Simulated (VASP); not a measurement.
Crystal: LaSi3Ir.

```
CELL_PARAMETERS angstrom
-2.13900 2.13900 4.91500
2.13900 -2.13900 4.91500
2.13900 2.13900 -4.91500
ATOMIC_POSITIONS crystal
Ir 0.65530 0.65530 0.00000
La 0.00000 0.00000 0.00000
Si 0.41120 0.41120 0.00000
Si 0.26150 0.76150 0.50000
Si 0.76150 0.26150 0.50000
```

| Quantity | Value |
| --- | --- |
| Program | VASP 6.6.1 |
| Task | relaxation of cell and atoms |
| Functional | PBEsol |
| Potentials or basis | VASP PAW PBE potentials, release 64 (Ir, La, Si) |
| Cutoff | 600 eV |
| k mesh | 7 × 7 × 7 |
| Occupations | fermi-dirac, width 0.05 eV |
| Spin | no spin polarisation |

At the start: pressure -1.4 GPa; volume 17.99 Å³/atom.

Problem. Where does the relaxation end?

Solution. Over 9 steps the energy falls by 2.4 meV/atom and the volume is 17.77 Å³/atom (-1.2 %); space group I4mm (No. 107, to 0.05 Å).

The path:
```tsv
step	energy change (eV)	largest force (eV/Å)	pressure (GPa)	volume (Å³)
1	0.0000	0.3802	-1.41	89.95
2	-0.0048	0.1491	1.76	87.90
3	-0.0095	0.1710	0.40	88.74
4	-0.0115	0.0720	-0.16	88.98
5	-0.0115	0.0450	-0.09	88.95
6	-0.0120	0.0234	-0.03	88.87
7	-0.0120	0.0306	-0.01	88.86
8	-0.0120	0.0311	-0.01	88.86
9	-0.0121	0.0171	0.03	88.85
```

Final structure:
```
Ir La Si
1.0
    -2.12771    2.12771    4.90639
     2.12771   -2.12771    4.90639
     2.12771    2.12771   -4.90639
Ir La Si
1 1 3
Direct
  0.65330 0.65330 0.00000
  0.99880 0.99880 0.00000
  0.41187 0.41187 0.00000
  0.26276 0.76276 0.50000
  0.76276 0.26276 0.50000
```

Caveat: the PAW data sets were made with another functional, which shifts forces and pressure a little.

Run time: the PBEsol cell relaxation behind this (5 atoms in its input) took 19 min of wall time on one MPI rank of Intel Xeon Platinum 8375C (Ice Lake). Launch command: `mpirun -np 1 vasp_std > vasp.out`. The host was shared with other jobs.
